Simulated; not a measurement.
# Nb (Im-3m): a series of runs, part 2 of 2

**5. Band structure, PBEsol+D3(BJ), non-collinear spin, ferromagnetic start**

input.yaml reads:

```yaml
crystal:
  lattice:
    - [-1.66395, 1.66395, 1.66395]
    - [1.66395, -1.66395, 1.66395]
    - [1.66395, 1.66395, -1.66395]
  atoms:
    - { symbol: Nb, position: [0.0, 0.0, 0.0], spin: 0.501, spin_axis: [0.57735, 0.57735, 0.57735] }
kpoints:
  mp_grid: { grid: [8, 8, 8] }
  band_path:
    path:
      - [0.0, 0.0, 0.0]
      - [0.5, -0.5, 0.5]
      - [0.0, 0.0, 0.5]
      - [0.0, 0.0, 0.0]
      - [0.25, 0.25, 0.25]
      - [0.5, -0.5, 0.5]
    npoints: 10
scf:
  occupations: { method: gaussian, width: 0.01 }
hamiltonian:
  xc: pbesol
  dispersion: d3bj
  pseudopotentials: { kind: all_electron, lapw: { basis_error: 0.001 } }
magnetization:
  noncollinear: true
output:
  forces: true
  stress: true
  eigenvalues: true
```

Potentials or basis: all-electron LAPW, scalar-relativistic.

Launch:

```
> dft run input.yaml --threads 1 --pin off --max-ram 3072MiB --backend cpu --events-out ev --progress --plain --runs-dir out
```

Output:

```text
Warning: RAYON_NUM_THREADS=1 ignored (pool sized by the plan → 1); use --threads N
LAPW: plane waves up to 7.544 Å⁻¹, error target 1.0e-3 eV per atom; small_component_spin mean_spin; Nb in spheres of 1.441 Å, 29 of its electrons in bands, Dirac shells [] (how accurate: hamiltonian.pseudopotentials.lapw.basis_error, Limitations)
Engine: dft, aarch64-unknown-linux-gnu
Pseudopotentials: kind: all_electron
Pseudopotential: Nb, LAPW, valence charge 29, lapw/all_electron/scalar/gaussian/Nb, Koelling and Harmon's equation, gaussian nucleus
Functional definition: PBEsol
  exchange = pbesol_x
  correlation = pbesol_c
this run first makes a single point of its starting geometry on two collinear spin channels, or without spin where it has no moments, for its own SCFs to start from. `scf.lower_state_search: off` leaves that single point out
Crystal: 1 atoms, lattice volume = 18.428 Å³
Basis set: ecut = 216.82541475099762 eV, 135 PW (Γ), exchange–correlation at level 2
Bands: 19, of which v1, the nominal top of the filled ones, is band 15 counted from 1 (14 counted from 0)
Symmetry: 48 space group operations
Space group: Im-3m (ITA 229), of the structure as read, at distance tolerance 2.6e-5 Å
Magnetic group: BNS 229.140 (UNI 1642), of the structure as read, at distance tolerance 2.6e-5 Å
k-points: 29 of 512
Non-local potential: Nb, projectors of the file, none
Initial density: superposition of atomic densities (chi_scale 0.1, normalization cell)
Starting moments: Σ|m| = 0.501 μB on 1 of 1 site
Initial wavefunctions: plane waves of lowest kinetic energy (no species holds an atomic orbital)
Functional: x = pbesol(κ = 0.804, μ = 0.12345679012345678), c = pbesol(β = 0.046)
iter 1 solved again at ethr=6.14e-4 eV; its pass at ethr=1.00e-1 eV (dr2=1.78e-1 eV) is discarded
SCF iter   1: F=—  HF=-103889.413224 eV  |F-HF|=—  |Δ(HF+E_count)|=         —  Δρ=2.56e-2 (↑2.56e-2 ↓1.80e-2)  dr2=1.79e-1  dr2_m=2.32e-2  M=0.102 μB ∫|m|=0.102 μB  β_m=0.30  ethr=6.14e-4  ⟨swp⟩=2.7  Hψ=6846  notcnv=0
Mixer restart at iter 1: flushing history
preconditioner: auto → none  [insulator: Δε(μ)=0.051 eV  Ē_g=7.717 eV  σ=0.010 eV  W_gap=0.59  n_scr=12 (ndim 8)  ℏωp=19.3 eV  f_vac=0.000  D(μ)=3.81/eV (n_scr^D=78)  ε∞_Penn≈7.3]
SCF iter   2: F=—  HF=-103889.445777 eV  |F-HF|=—  |Δ(HF+E_count)|=   3.26e-2  Δρ=1.63e-2 (↑1.63e-2 ↓1.14e-2)  dr2=6.10e-2  dr2_m=1.28e-2  M=0.083 μB ∫|m|=0.083 μB  β_m=0.49  ethr=6.14e-4  ⟨swp⟩=2.6  Hψ=3468  notcnv=0
iter 3 solved again at ethr=5.13e-6 eV; its pass at ethr=2.10e-4 eV (dr2=1.49e-3 eV) is discarded
SCF iter   3: F=—  HF=-103889.626629 eV  |F-HF|=—  |Δ(HF+E_count)|=   1.81e-1  Δρ=4.36e-3 (↑4.36e-3 ↓3.53e-3)  dr2=1.49e-3  dr2_m=2.10e-3  M=0.027 μB ∫|m|=0.028 μB  β_m=0.66  ethr=5.13e-6  ⟨swp⟩=2.1  Hψ=5763  notcnv=0
SCF iter   4: F=—  HF=-103889.641959 eV  |F-HF|=—  |Δ(HF+E_count)|=         —  Δρ=7.32e-4 (↑4.56e-4 ↓7.32e-4)  dr2=2.39e-5  dr2_m=5.41e-5  M=0.026 μB ∫|m|=0.026 μB  β_m=0.60  ethr=5.13e-6  ⟨swp⟩=2.9  Hψ=3555  notcnv=0
the basis was enlarged: its passes take 319.7 KiB over the memory plan, 2 of 2 planned eigensolver slots
SCF iter   5: F=—  HF=-103889.641920 eV  |F-HF|=—  |Δ(HF+E_count)|=   3.91e-5  Δρ=4.37e-4 (↑1.20e-4 ↓4.37e-4)  dr2=1.56e-5  dr2_m=1.29e-5  M=0.027 μB ∫|m|=0.027 μB  β_m=0.80  ethr=8.24e-8  ⟨swp⟩=2.9  Hψ=3263  notcnv=0
SCF iter   6: F=—  HF=-103889.642034 eV  |F-HF|=—  |Δ(HF+E_count)|=   1.14e-4  Δρ=1.29e-4 (↑8.08e-5 ↓1.29e-4)  dr2=1.36e-6  dr2_m=1.54e-6  M=0.027 μB ∫|m|=0.028 μB  β_m=0.70  ethr=5.39e-8  ⟨swp⟩=3.0  Hψ=3364  notcnv=0
SCF iter   7: F=—  HF=-103889.642033 eV  |F-HF|=—  |Δ(HF+E_count)|=   7.78e-7  Δρ=2.40e-5 (↑1.96e-5 ↓2.40e-5)  dr2=5.94e-8  dr2_m=6.30e-8  M=0.027 μB ∫|m|=0.028 μB  β_m=0.85  ethr=4.68e-9  ⟨swp⟩=2.5  Hψ=3218  notcnv=0
SCF iter   8: F=—  HF=-103889.642033 eV  |F-HF|=—  |Δ(HF+E_count)|=   4.00e-8  Δρ=2.86e-6 (↑2.50e-6 ↓2.86e-6)  dr2=1.15e-9  dr2_m=8.78e-10  M=0.027 μB ∫|m|=0.028 μB  β_m=0.93  ethr=2.05e-10  ⟨swp⟩=2.1  Hψ=3158  notcnv=0
SCF iter   9: F=—  HF=-103889.642033 eV  |F-HF|=—  |Δ(HF+E_count)|=  9.46e-10  Δρ=1.59e-7 (↑1.52e-7 ↓1.59e-7)  dr2=3.62e-12  dr2_m=3.05e-12  M=0.027 μB ∫|m|=0.028 μB  β_m=0.95  ethr=4.16e-12 (applied; sched 3.96e-12)  ⟨swp⟩=2.6  Hψ=3216  notcnv=0
SCF iter  10: F=-103889.642033 eV  HF=-103889.642033 eV  |F-HF|=1.46e-11  |Δ(HF+E_count)|=  2.18e-10  Δρ=1.09e-8 (↑1.09e-8 ↓7.60e-9)  dr2=3.25e-14  dr2_m=5.82e-15  M=0.027 μB ∫|m|=0.028 μB  ethr=3.94e-12 (applied; sched 1.00e-12)  ⟨swp⟩=2.0  Hψ=3150  notcnv=0
SCF 1 converged in 10 iterations: F = -103889.642033 eV  dr2 = 3.25e-14
this run first made a single point of its starting geometry. This run's own SCFs start from that state's density, with starting moments (0.0200 Bohr magnetons, atom by atom).
Bands: 38, of which v1, the nominal top of the filled ones, is band 29 counted from 1 (28 counted from 0)
Symmetry: 48 space group operations + 48 with time reversal
Moments: of one size on atoms that these operations exchange, one fixing the others by the rotation that the starting moments gave each, and all in one plane where the starting moments lie in one or along one axis (crystal.symmetry.detect: false holds none)
Initial density: read from a saved state, or passed on in memory by an earlier SCF of this step, an earlier step, the calling program or the single point that the run made first
Stability of the state it starts from, as read at its close in the collinear treatment: not read negative (Ritz values of 1 − χ₀K, real part plus size of imaginary part, from 0.74 to 0.85, by its mixing steps under the symmetry group of the SCF that read it); its run was given moments
Starting moments: Σ|m| = 0.501 μB on 1 of 1 site; this step starts from the density that it was given
iter 1 solved again at ethr=8.60e-9 eV; its pass at ethr=1.00e-1 eV (dr2=2.49e-6 eV) is discarded
SCF iter   1: F=—  HF=-103889.642033 eV  |F-HF|=—  |Δ(HF+E_count)|=         —  Δρ=4.47e-8  dr2=1.42e-13  dr2_m=1.12e-14  ethr=8.60e-9  |M|=2.73e-2 ∫|m|=2.78e-2 μB  β_m=0.30  ⟨swp⟩=6.1  Hψ=9749  notcnv=0
the basis was enlarged: its passes take 1.5 MiB over the memory plan, 1 of 1 planned eigensolver slots
eigensolver tolerance schedule: the retry pair's looser diagonalisation over-reported the residual by 17624091.57 of it (diagonalisation noise at an unbounded share of the residual, at the tolerance the schedule requests for it); recorded, not acted on — ethr = c·dr2/N_el stays at c = 1.0e-1
preconditioner: auto → none  [insulator: Δε(μ)=0.021 eV  Ē_g=7.440 eV  σ=0.010 eV  W_gap=0.58  n_scr=12 (ndim 8)  ℏωp=19.3 eV  f_vac=0.000  D(μ)=2.67/eV (n_scr^D=42)  ε∞_Penn≈7.8]
SCF iter   2: F=-103889.642033 eV  HF=-103889.642033 eV  |F-HF|=6.26e-10  |Δ(HF+E_count)|=   1.05e-8  Δρ=1.51e-8  dr2=2.62e-14  dr2_m=8.65e-15  ethr=1.10e-11 (applied; sched 1.00e-12)  |M|=2.73e-2 ∫|m|=2.78e-2 μB  ⟨swp⟩=4.0  Hψ=4206  notcnv=0
SCF 2 converged in 2 iterations: F = -103889.642033 eV  dr2 = 2.62e-14
the search or the solves at the SCF's close seem to have found levels that the self-consistency loop had missed (the run counts 3). By its estimate they hold under 1e-12 electrons; where the run keeps them, the occupations were computed again with them
NSCF: frozen V_eff on 51 k-points
SCF converged after 2 iterations
Stability not checked: this state was not tested for a lower state beside it, because this non-collinear magnet's GGA is evaluated by the locally collinear projection, under which the energy is not smooth in the magnetisation (locally_collinear_gga; see scf.lower_state_search)
Magnetization: |M| = 0.0273 μB,  M = (+0.0158, +0.0158, +0.0158) μB
Absolute magnetization: 0.0278 μB (∫|m|)
Moment direction: held on its axis by an average over the rotations of spin about it
  site 0: m = (+0.0142, +0.0142, +0.0142) μB, |m| = 0.0247 μB  (R = 1.44 Å)
Free energy (F): -103889.642033 eV
Harris-Foulkes:  -103889.642033 eV  (|F-HF|=6.26e-10)
Internal energy: -103889.641900 eV  (E = F + TS)
E sigma→0 (E₀):  -103889.641967 eV
Entropy (-TS):   -0.000133 eV (-0.133 meV/atom)
Fermi energy:    19.091465 eV
--- Per-component energies (eV) ---
  E_band       = -3713.783439
  E_kinetic    = 107470.233178
  E_xc         = -3181.934404
  E_electrostatic = -208177.205365  (all electrons and nuclei)
  E_disp       = -0.735309  (pairwise vdW)
  E_smearing   = -0.000133  (= −TS)
  E_closure    = 0.000000  (closes the sum)
  E_atoms      = -103878.004289  (free atoms, spherical and without spin; not in F)
  Σ components = -103889.642033   (vs F -103889.642033, Δ=0.00e0)
  Basis errors (estimates in eV, not in F): energy 2.3e-4 per atom: plane waves 1.9e-4 (1.0e-4 summed), levels above the bands 0.0e0, relativity 2.1e-8, radial functions 4.0e-5, core shells 9.6e-8; eigenvalues (radial functions only) 2.3e-6; not estimated: angular momenta, meshes, grids; target (lapw.basis_error) 1.0e-3; muffin-tin radii Nb 1.441 Å
--- Forces (eV/Å), atoms counted from 1 ---
  atom   1  Nb    -0.00000000     0.00000000     0.00000000
  max |Σ_I F_I| component: 2.69e-28 eV/Å
--- Stress (GPa, compression-positive) ---
      -14.437521       0.000000       0.000000
        0.000000     -14.437521       0.000000
        0.000000       0.000000     -14.437521
  P = ⅓ Tr σ = -14.4375 GPa (-144.375 kbar)
--- Band table (eV; the first three rows and the last of 29) ---
  k-point 0: bands = ["-322.9693", "-322.9693", "-322.9693", "-322.9679", "-322.9679", "-322.9679", "-172.8353", "-172.8353", "-172.8341", "-172.8341", "-172.8223", "-172.8223", "-172.8223", "-172.8195", "-172.8195", "-172.8195", "-35.0357", "-35.0225", "-10.4100", "-10.4100", "-10.4100", "-10.3954", "-10.3954", "-10.3954", "13.3745", "13.3880", "19.6156", "19.6156", "19.6156", "19.6421", "19.6421", "19.6421", "22.4634", "22.4634", "22.4703", "22.4703", "33.3328", "33.3328"]
  k-point 1: bands = ["-322.9693", "-322.9693", "-322.9693", "-322.9679", "-322.9679", "-322.9679", "-172.8353", "-172.8353", "-172.8341", "-172.8341", "-172.8223", "-172.8223", "-172.8223", "-172.8195", "-172.8195", "-172.8195", "-35.0031", "-34.9900", "-10.6090", "-10.5943", "-10.4711", "-10.4564", "-10.4116", "-10.3970", "13.9782", "13.9917", "19.2580", "19.2840", "19.4931", "19.5182", "20.2101", "20.2363", "22.0265", "22.0346", "22.4748", "22.4821", "33.7521", "33.7660"]
  k-point 2: bands = ["-322.9693", "-322.9693", "-322.9693", "-322.9679", "-322.9679", "-322.9679", "-172.8353", "-172.8353", "-172.8341", "-172.8341", "-172.8223", "-172.8223", "-172.8223", "-172.8195", "-172.8195", "-172.8195", "-34.9236", "-34.9105", "-11.0704", "-11.0554", "-10.6156", "-10.6008", "-10.4154", "-10.4009", "15.2863", "15.3006", "18.5133", "18.5387", "19.1572", "19.1754", "21.8731", "21.8985", "21.9573", "21.9704", "22.6113", "22.6195", "33.4400", "33.4513"]
  k-point 28: bands = ["-322.9693", "-322.9693", "-322.9693", "-322.9679", "-322.9679", "-322.9679", "-172.8353", "-172.8353", "-172.8341", "-172.8341", "-172.8223", "-172.8223", "-172.8223", "-172.8195", "-172.8195", "-172.8195", "-34.6498", "-34.6370", "-11.2848", "-11.2848", "-11.2848", "-11.2693", "-11.2693", "-11.2693", "15.6603", "15.6603", "15.6687", "15.6687", "24.7239", "24.7239", "24.7239", "24.7466", "24.7466", "24.7466", "28.1115", "28.1115", "28.1115", "28.1310"]
```

bands.tsv:

```text
[... 63 lines left out ...]
```

It took 28 s on 1 thread of Arm Neoverse V2, shared host; peak memory 0.39 GiB.

What came out:

| Item | Value |
| --- | --- |
| Free energy | -103889.6420 eV |
| Pressure | -14.4 GPa |
| Band gap along the path | none (metal or under the smearing width) |
| Net moment | 0.03 μB per cell |
| Absolute moment | 0.03 μB per cell |

Levels at the corners of the path, in eV from the Fermi level:
| point | band 24 | band 25 | band 26 | band 27 | band 28 | band 29 | band 30 | band 31 | band 32 | band 33 |
| --- | --- | --- | --- | --- | --- | --- | --- | --- | --- | --- |
| Γ | -29.49 | -5.72 | -5.70 | 0.52 | 0.52 | 0.52 | 0.55 | 0.55 | 0.55 | 3.37 |
| H | -30.36 | -3.43 | -3.43 | -3.42 | -3.42 | 5.63 | 5.63 | 5.63 | 5.66 | 5.66 |
| N | -29.50 | -3.47 | -3.45 | -1.44 | -1.42 | 2.36 | 2.37 | 3.39 | 3.40 | 4.05 |
| Γ | -29.49 | -5.72 | -5.70 | 0.52 | 0.52 | 0.52 | 0.55 | 0.55 | 0.55 | 3.37 |
| P | -30.13 | -0.91 | -0.91 | -0.91 | -0.89 | -0.89 | -0.89 | 4.18 | 4.18 | 4.19 |
| H | -30.36 | -3.43 | -3.43 | -3.42 | -3.42 | 5.63 | 5.63 | 5.63 | 5.66 | 5.66 |

Moments on the atoms (μB; x, y, z):
```
Nb  0.01 0.01 0.01
```

Caveat: the k mesh is thin for a metal, which can move the energy by tens of meV per atom; pairwise dispersion overbinds metals, which lowers pressure and volume; the starting moments weren't kept.

**6. The runs side by side**

```tsv
level	potentials or basis	spin	k mesh	cutoff (eV)	smearing	pressure (GPa)
LDA	all-electron LAPW, scalar-relativistic	off	11 × 11 × 11	216	fermi-dirac 0.05 eV	-11.6
PBE	all-electron LAPW, relativistic spinors	SOC, no magnetisation	8 × 8 × 8	220	fermi-dirac 0.05 eV	-2.3
BLYP	all-electron LAPW, scalar-relativistic	off	11 × 11 × 11	216	fermi-dirac 0.05 eV	4.1
PBEsol+D3(BJ)	all-electron LAPW, scalar-relativistic	non-collinear, ferromagnetic start	8 × 8 × 8	217	gaussian 0.01 eV	-14.4
```

Alike in all rows: task band structure; cell as given; basis error allowed 0.001 eV/atom.

Caveats: the k mesh is thin for a metal, which can move the energy by tens of meV per atom (some runs); pairwise dispersion overbinds metals, which lowers pressure and volume (some runs); the starting moments weren't kept (some runs).

Compare energies only between runs with the same functional and basis.
